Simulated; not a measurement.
What does this script print? It uses the Python package of the program (0.2.0).

`fermi.py`:
```python
# -*- coding: utf-8 -*-
'''Area of the Fermi surface of LiTiTe2.'''

import dft

lattice = dft.Lattice.of(
    (4.00214553, 0.0, 0.0),
    (-2.00107277, 3.4659597, 0.0),
    (0.0, 0.0, 6.87854798),
)
sites = [
    ('Li', (0.0, 0.0, 0.5)),
    ('Ti', (0.0, 0.0, 0.0)),
    ('Te', (1 / 3, 2 / 3, 0.23863635)),
    ('Te', (2 / 3, 1 / 3, 0.76136365)),
]
cell = dft.Crystal(lattice=lattice)
for symbol, position in sites:
    cell = cell.atom(symbol, position)

calculation = cell.calculation()
calculation = calculation.functional('LDA')
calculation = calculation.kpoints(mesh=(7, 7, 4)).occupations('fermi_dirac', width=0.05)
calculation = calculation.eigenstates(nscf_kmesh=(10, 10, 6), level_slopes=True)
surface = calculation.run(threads=1).fermi_surface().to_plain()
for way, reading in surface.items():
    if reading:
        rho_lambda = [f'{v:.3e}' for v in reading['resistivity_times_mean_free_path_ohm_m2']]
        print(f'{way:24s} area {reading["spin_summed_area_per_ang2"]:8.3f} 1/A^2  rho*lambda (ohm m^2) {rho_lambda}')
```

```console
$ python fermi.py
DeckWarning: basis.ecutwfc = 420 eV, auto-derived from the records' recommended cutoffs: set by Li (normal level)
by_tetrahedra            area   18.557 1/A^2  rho*lambda (ohm m^2) ['1.276e-15', '1.276e-15', '3.944e-15']
by_slopes                area   14.396 1/A^2  rho*lambda (ohm m^2) ['1.569e-15', '1.569e-15', '7.231e-15']
on_every_second_point    area   18.032 1/A^2  rho*lambda (ohm m^2) ['1.356e-15', '1.356e-15', '3.390e-15']
```
(Warnings from the package without file and line.)

Caveats:
- No spin polarisation was allowed.
- For a metal this k-point mesh is coarse: on a finer one energies can move by several to tens of meV an atom and pressures by half a GPa or more, differences at one mesh by less.
- The structure comes from a database of computed cells and needn't be a stable or known phase.
- The three readings differ by the mesh error.
- Hardware and time: 10 s on 1 thread of Arm Neoverse V2, on a shared host, peak memory 0.43 GiB.
